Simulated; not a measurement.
Write a Python script for the program's Python interface that makes a calculation of the dielectric tensor and Born charges of BAs, space group P6_3mc. Level of theory: LDA, PAW, cutoff 470 eV, 6×6×4 k-points, fixed occupations.

```
CELL_PARAMETERS angstrom
3.39093 0.00000 0.00000
-1.69547 2.93663 0.00000
0.00000 0.00000 5.60955
ATOMIC_POSITIONS crystal
B 0.33333 0.66667 0.37468
B 0.66667 0.33333 0.87468
As 0.33333 0.66667 0.00032
As 0.66667 0.33333 0.50032
```

Script `eps_bas.py`:
```python
import dft
import numpy as np

FUNCTIONAL = 'lda'
CUTOFF_EV = 470
MESH = (6, 6, 4)
SMEARING = 'fixed'

vectors = np.array([
    [3.390934, 0.0, 0.0],
    [-1.695467, 2.936635, 0.0],
    [0.0, 0.0, 5.609546],
])
xtal = (
    dft.Lattice.of(vectors)
    .atom('B', [1 / 3, 2 / 3, 0.374676])
    .atom('B', [2 / 3, 1 / 3, 0.874676])
    .atom('As', [1 / 3, 2 / 3, 0.000323])
    .atom('As', [2 / 3, 1 / 3, 0.500323])
)

setup = (
    xtal.calculation()
    .functional(FUNCTIONAL)
    .basis(CUTOFF_EV)
    .kpoints(*MESH)
    .occupations(SMEARING)
    .dielectric()
)
outcome = setup.run()
response = outcome.dielectric
eps = np.asarray(response.eps_inf)

print('eps_inf')
print(np.round(eps, 3) + 0.0)
for site, z in zip(outcome.lattice.sites, response.zstar_e):
    print(f'{site.symbol:2s} Z* trace/3 = {np.trace(z) / 3:+.3f} e')
print(f'charge neutrality missed by {response.zstar_sum_residual_pre_e:.4f} e before the sum rule')
```

```console
$ python eps_bas.py
eps_inf
[[ 9.495  0.     0.   ]
 [ 0.     9.495  0.   ]
 [ 0.     0.    10.127]]
B  Z* trace/3 = -0.413 e
B  Z* trace/3 = -0.413 e
As Z* trace/3 = +0.413 e
As Z* trace/3 = +0.413 e
charge neutrality missed by 0.0136 e before the sum rule
```

Under fixed occupations the level called the Fermi level is the highest filled one on the SCF mesh; off the mesh a filled band can lie a little above it. Averages over directions belong to no single polarisation, least of all in layered crystals. Pressure is positive in compression. The structure comes from a database of computed cells and needn't be a stable or known phase. This is the electronic (clamped-ion) response; a semilocal gap that is too small tends to raise it. The typed mesh is that of the SCF; the response is solved on denser meshes that the run picks. Wall time of the script: 110 s on 1 thread of Arm Neoverse V2, with other jobs on the host, peak memory 0.8 GiB.
